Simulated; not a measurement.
The elements of this relaxed trial crystal are hidden behind letters.

```
lattice vectors (Å)
   2.7505    0.0000    0.0000
   0.0000    5.2620    0.0000
   0.0000    0.0000    5.2786
fractional positions
X 0.0000 0.5000 0.0000
Z 0.0000 0.5000 0.5000
Q 0.0000 0.1093 0.0000
Q 0.0000 0.8907 0.0000
```

These are results of DFT PBE, scalar-relativistic, plane waves, PAW, not measurements. Plane waves to 420 eV, an 18×10×10 mesh through Γ for the 4-atom cell and 0.10 eV Gaussian smearing; no spin polarisation.

- Space group: Pmmm (No. 47)
- Conventional cell: a = 2.750 Å, b = 5.262 Å, c = 5.279 Å
- Volume per atom: 19.10 Å³
- Density: 2.71 g/cm³
- Formation energy: +0.41 eV/atom
- Gap on the 18×10×10 mesh of the 4-atom cell: 0 eV (a metal)

Energies are uncorrected and count from the elements' standard states at the same level.

**Question.** X is a p-block element of period 3, Z is a p-block element of period 4 and Q is a p-block element of period 2. Which elements are they?

**Answer.** X = Al, Z = Ga, Q = N, so the formula is AlGaN2. Density times volume gives a mean mass of 2.71 × 19.10/1.6605 = 31.2 u per atom, and this set has 31.2 u. Al has 2 N at 2.06 Å and 2 Ga at 2.64 Å; Ga is surrounded by 2 Al at 2.64 Å and 2 Ga at 2.75 Å; N is surrounded by 1 N at 1.15 Å and 1 Al at 2.06 Å. Other sets within the hints have nearly the same mass, so mass alone doesn't settle it; this one was computed.

A structure relaxed within its symmetry needn't be a true minimum. Another cell of AlGaN2 relaxed alike, in P3m1 (a Materials Project cell), lies 1.31 eV/atom lower, so this cell isn't the stable form at this level.

Wall times with 4 atoms in the input, where recorded: PBE single point (3 runs), 1.6 to 6.2 s each; PBE cell relaxation (3 runs), 15 s to 2.2 min each. They ran on one thread of Intel Xeon 6975P-C (Granite Rapids). Launch command: `dft run input.yaml --threads 1 --pin off --max-ram 2560MiB --backend cpu --events-out ev --progress --plain --runs-dir out`. Each time covers all that its run computed. The hosts were shared, and the program was a development build.
